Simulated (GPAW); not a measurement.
# GaSb (F-43m) in GPAW: equation of state with r2SCAN

Aim: the equation of state of GaSb with r2SCAN.

All numbers are computed with GPAW 26.7.0; they aren't measurements. Logs are shortened: lines on timing, memory, paths and dates and some standing lists are left out, and cuts for length are marked. The log counts tension as positive stress, the text compression.

## (1) Starting point

The structure is cubic, space group F-43m (No. 216). Conventional cell: a = 6.118 Å, b = 6.118 Å, c = 6.118 Å, α = 90.00°, β = 90.00°, γ = 90.00°. Sb (site symmetry -43m) has 4 Ga at 2.65 Å as nearest neighbours. Ga (site symmetry -43m) has 4 Sb at 2.65 Å as nearest neighbours.

## (2) Equation of state, r2SCAN

Input file run.py:

```python
from ase import Atoms
from ase.eos import EquationOfState
from ase.io import Trajectory
from ase.units import GPa
from gpaw import GPAW, PW

atoms = Atoms(['Sb', 'Ga'],
              cell=[[0.0, 3.059, 3.059],
                    [3.059, 0.0, 3.059],
                    [3.059, 3.059, 0.0]],
              scaled_positions=[[0.75, 0.75, 0.75],
                                [0.0, 0.0, 0.0]],
              pbc=True)

traj = Trajectory('eos.traj', 'w')
volumes, energies = [], []
for x in [0.94, 0.96, 0.98, 1.0, 1.02, 1.04, 1.06]:
    a = atoms.copy()
    a.set_cell(atoms.cell * x**(1 / 3), scale_atoms=True)
    calc = GPAW(mode=PW(600),
                xc='MGGA_X_R2SCAN+MGGA_C_R2SCAN',
                kpts={'size': (8, 8, 8), 'gamma': True},
                occupations={'name': 'fermi-dirac', 'width': 0.05},
                nbands=18,
                convergence={'density': 1e-05, 'energy': 1e-05},
                maxiter=150,
                txt=f'eos-{x:.2f}.txt')
    a.calc = calc
    energies.append(a.get_potential_energy(force_consistent=True))
    volumes.append(a.get_volume())
    p = -a.get_stress()[:3].mean() / GPa
    calc.write(f'eos-{x:.2f}.gpw')
    traj.write(a)
    print(f'{x:.2f} {volumes[-1]:10.4f} A^3 {energies[-1]:14.6f} eV {p:9.3f} GPa', flush=True)

v0, e0, B = EquationOfState(volumes, energies, eos='birchmurnaghan').fit()
print(f'V0 = {v0:.4f} A^3, E0 = {e0:.6f} eV, B0 = {B / GPa:.2f} GPa')
```

Potentials or basis: GPAW PAW data sets (gpaw-data 1.2.1), pw.

Command:

```console
$ OMP_NUM_THREADS=1 python run.py
```

What it wrote:

```text
__  _  _
 | _ |_)|_||  |
 |__||  | ||/\| - 26.7.0

Input parameters:
  mode=PW(ecut=600.0),
  convergence={'density': 1e-05, 'energy': 1e-05},
  kpts=MonkhorstPack(size=(8, 8, 8), gamma=True),
  maxiter=150,
  nbands=18,
  occupations=Occupations(name='fermi-dirac', width=0.05),
  xc=XC(name='MGGA_X_R2SCAN+MGGA_C_R2SCAN')

Diagonalizing LCAO Hamiltonian
Converting LCAO to pw mode

                     Sb

       Ga

Atoms  # Å, Bohr magnetons
|   | symbol |        x |        y |        z |    initial magnetic moments |
|---|--------|----------|----------|----------|-----------------------------|
| 0 |     Sb | 4.494831 | 4.494831 | 4.494831 | ( 0.0000,  0.0000,  0.0000) |
| 1 |     Ga | 0.000000 | 0.000000 | 0.000000 | ( 0.0000,  0.0000,  0.0000) |

Unit cell  # Å
| periodic |        x |        y |        z |  lengths |    angles |
|----------|----------|----------|----------|----------|-----------|
|      yes | 0.000000 | 2.996554 | 2.996554 | 4.237767 | 60.000000 |
|      yes | 2.996554 | 0.000000 | 2.996554 | 4.237767 | 60.000000 |
|      yes | 2.996554 | 2.996554 | 0.000000 | 4.237767 | 60.000000 |

Number of symmetries: 24
Symmetry operations  # r_c * U_cc + t_c -> r_c
|    | kind |            matrix            |
|----|------|------------------------------|
|  0 |  E   |  1, 0, 0,  0, 1, 0,  0, 0, 1 |
|  1 |  σ   |  1, 0, 0,  0, 0, 1,  0, 1, 0 |
|  2 |  σ   |  1, 0,-1,  0, 1,-1,  0, 0,-1 |
|  3 |  C3  |  1, 0,-1,  0, 0,-1,  0, 1,-1 |
|  4 |  C3  |  1,-1, 0,  0,-1, 1,  0,-1, 0 |
|  5 |  σ   |  1,-1, 0,  0,-1, 0,  0,-1, 1 |
|  6 |  σ   |  0, 1, 0,  1, 0, 0,  0, 0, 1 |
|  7 |  C3  |  0, 1, 0,  0, 0, 1,  1, 0, 0 |
|  8 |  C2  |  0, 1,-1,  1, 0,-1,  0, 0,-1 |
|  9 |  S4  |  0, 1,-1,  0, 0,-1,  1, 0,-1 |
| 10 |  C3  |  0, 0, 1,  1, 0, 0,  0, 1, 0 |
| 11 |  σ   |  0, 0, 1,  0, 1, 0,  1, 0, 0 |
| 12 |  S4  |  0, 0,-1,  1, 0,-1,  0, 1,-1 |
| 13 |  C3  |  0, 0,-1,  0, 1,-1,  1, 0,-1 |
| 14 |  S4  |  0,-1, 1,  1,-1, 0,  0,-1, 0 |
| 15 |  C2  |  0,-1, 1,  0,-1, 0,  1,-1, 0 |
| 16 |  C3  |  0,-1, 0,  1,-1, 0,  0,-1, 1 |
| 17 |  S4  |  0,-1, 0,  0,-1, 1,  1,-1, 0 |
| 18 |  S4  | -1, 1, 0, -1, 0, 1, -1, 0, 0 |
| 19 |  C3  | -1, 1, 0, -1, 0, 0, -1, 0, 1 |
| 20 |  C3  | -1, 0, 1, -1, 1, 0, -1, 0, 0 |
| 21 |  S4  | -1, 0, 1, -1, 0, 0, -1, 1, 0 |
| 22 |  σ   | -1, 0, 0, -1, 1, 0, -1, 0, 1 |
| 23 |  C2  | -1, 0, 0, -1, 0, 1, -1, 1, 0 |

BZ-sampling:
  Number of BZ points: 512
  Number of IBZ points: 29

  Monkhorst-Pack size: [8, 8, 8]
  Monkhorst-Pack shift: [0.0625, 0.0625, 0.0625]

K-points  # in reciprocal-cell coordinates
|     |                                coordinates |     weight |
|-----|--------------------------------------------|------------|
|   0 | (  0.00000000,   0.00000000,   0.00000000) | 0.00195312 |
|   1 | (  0.12500000,   0.12500000,   0.00000000) | 0.01171875 |
|   2 | (  0.12500000,   0.12500000,   0.12500000) | 0.01562500 |
|   3 | (  0.25000000,   0.12500000,   0.12500000) | 0.02343750 |
|   4 | (  0.25000000,   0.25000000,   0.00000000) | 0.01171875 |
|   5 | (  0.25000000,   0.25000000,   0.12500000) | 0.04687500 |
|   6 | (  0.25000000,   0.25000000,   0.25000000) | 0.01562500 |
|   7 | (  0.37500000,   0.25000000,  -0.37500000) | 0.04687500 |
|   8 | (  0.37500000,   0.25000000,   0.12500000) | 0.04687500 |
|   9 | (  0.37500000,   0.25000000,   0.25000000) | 0.04687500 |
| ... |                                            |            |
|  28 | (  0.50000000,   0.50000000,   0.50000000) | 0.00781250 |

Plane wave coefficients: 1814
Cutoff: 600.0 eV

Spin-components: 1 (collinear spins)
Bands:           18
Projectors:      11
Spin-degeneracy: 2
Datatype:        complex128

Parallelization:
  kpt:    1
  domain: 1
  band:   1

Density:
  Valence electrons: 18.0
  Components: 1
  Grid points: [24 24 24]
  Charge: 0.0  # |e|

Potential:
  Grid points: [24 24 24]

species:
  Sb:
    name:    Antimony
    Z:       51.0
    valence: 15
    core:    36
    charge:  0.0  # [|e|]
    compensation charges:
      type: gauss
      rc: 0.36  # [Å]
      lmax: 2
    cutoffs:
      filter: 2.23  # [Å]
      core: 2.23  # [Å]
    projectors
    | kind |    occ | energy [eV] | rcut [Å] |
    |------|--------|-------------|----------|
    |   5s |  2.000 |     -12.815 |    1.154 |
    |   5p |  3.000 |      -4.830 |    1.233 |
    |   4d | 10.000 |     -33.514 |    1.196 |
    |    s |        |      14.396 |    1.154 |
    |    p |        |      22.381 |    1.233 |
    |    d |        |      -6.303 |    1.196 |

    Using partial waves for Sb as LCAO basis

  Ga:
    name:    Gallium
    Z:       31.0
    valence: 3
    core:    28
    charge:  0.0  # [|e|]
    compensation charges:
      type: gauss
      rc: 0.37  # [Å]
      lmax: 2
    cutoffs:
      filter: 2.06  # [Å]
      core: 4.17  # [Å]
    projectors
    | kind |    occ | energy [eV] | rcut [Å] |
    |------|--------|-------------|----------|
    |   4s |  2.000 |      -8.945 |    1.164 |
    |   4p |  1.000 |      -2.580 |    1.164 |
    |    s |        |      18.266 |    1.164 |
    |    p |        |      24.631 |    1.164 |
    |    d |        |       0.000 |    1.164 |

    Using partial waves for Ga as LCAO basis

Reference energy: -229166.229777  # eV

eigensolver:
  PPCG
  Converge bands: occupied
  niter=2

density mixing:
  MSR1-Mixer
  Pratt-step length: 0.05
  Maximum mixing coefficient: 0.75
  Old densities: 10
  SVD Regularization: 0.005
  Good broyden scale: 1.0
  Trust region scale: 1.0
  Backstep threshold: 4.0
  History deletion threshold: 6.0
  Fourier metric: weight=20.0, sigma=0.015

occupation numbers:
  Fermi-Dirac:
    width: 0.0500  # eV

poisson solver:
  ecut: 4800.0  # eV

xc functional:
  name: MGGA_X_R2SCAN+MGGA_C_R2SCAN with 2 nearest neighbor stencil

convergence criteria:
[... 6 lines left out ...]
|iter     | |      energy | eigst |  dens |
|---------|-|-------------|-------|-------|
|iter:   1| |  -31.452542 | +0.23 |       |
|iter:   2| |  -29.890463 | -1.01 | -1.30 |
|iter:   3| |  -30.137345 | -0.92 | -1.29 |
|iter:   4| |  -29.958313 | -1.15 | -0.63 |
|iter:   5| |  -29.965203 | -2.39 | -1.49 |
|iter:   6| |  -29.965473 | -3.25 | -2.19 |
|iter:   7| |  -29.965656 | -4.60 | -3.08 |
|iter:   8| |  -29.965697 | -5.05 | -3.57 |
|iter:   9| |  -29.965698c| -6.17 | -4.21 |
|iter:  10| |  -29.965698c| -7.58c| -4.78 |
|iter:  11| |  -29.965698c| -7.86c| -5.47c|

Converged in 11 steps
Energy contributions relative to reference atoms: (reference = -229166.229777)

Energy contributions:
  Kinetic:          19.455038
  Coulomb:         -16.364812
  Zero:             -0.015612
  External:          0.000000
  Xc:              -33.040312
  Entropy:          -0.000002
  Spinorbit:         0.000000
  ----------------------------
  Free energy:     -29.965699
  Extrapolated:    -29.965698

dipole moment: (-10.587369, -10.587369, -10.587369)  # |e|*Ang

Fermi level: 5.776
Eigenvalues  # (at kpt = [0.000, 0.000, 0.000])
| band index |      eig [eV] | occ [0-2] |
|------------|---------------|-----------|
|          0 |       -24.248 |     2.000 |
|          1 |       -24.248 |     2.000 |
|          2 |       -24.248 |     2.000 |
|          3 |       -24.219 |     2.000 |
|          4 |       -24.219 |     2.000 |
|          5 |        -7.008 |     2.000 |
|          6 |         5.343 |     2.000 |
|          7 |         5.343 |     2.000 |
|          8 |         5.343 |     2.000 |
|          9 |         6.357 |     0.000 |
|         10 |         8.355 |     0.000 |
|         11 |         8.355 |     0.000 |
|         12 |         8.355 |     0.000 |
|         13 |        11.844 |     0.000 |
|         14 |        14.602 |     0.000 |
|         15 |        14.602 |     0.000 |
|         16 |        15.614 |     0.000 |
|         17 |        15.614 |     0.000 |

Gap: 0.893 eV
Transition (v -> c):
  (s=0, k=0, n=8, [0.00, 0.00, 0.00]) -> (s=0, k=28, n=9, [0.50, 0.50, 0.50])
Direct/indirect transitions are different
Direct gap: 1.014 eV
Transition at: (s=0, k=0, n=8, [0.00, 0.00, 0.00])

Stress tensor  # eV/Ang^3
|         x |         y |         z |
|-----------|-----------|-----------|
| -0.025845 |  0.000000 | -0.000000 |
|  0.000000 | -0.025845 | -0.000000 |
| -0.000000 | -0.000000 | -0.025845 |

# Writing to eos-0.94.gpw (mode='')
```

Run time: 8.4 min. Hardware: 1 thread of Arm Neoverse V2, shared host; peak memory 0.95 GiB.

Results:

| Quantity | Value |
| --- | --- |
| Equilibrium volume | 28.74 Å³/atom (rough: see the caveat) |
| Bulk modulus | 54 GPa (rough) |

Energy against volume, from the lowest point:
```csv
volume (Å³/atom),energy (meV/atom)
26.907,22.30
27.480,10.07
28.052,2.82
28.625,0.00
29.197,1.13
29.770,5.77
30.342,13.47
```

Caveat: the PAW data sets were made with another functional, which shifts forces and pressure a little.
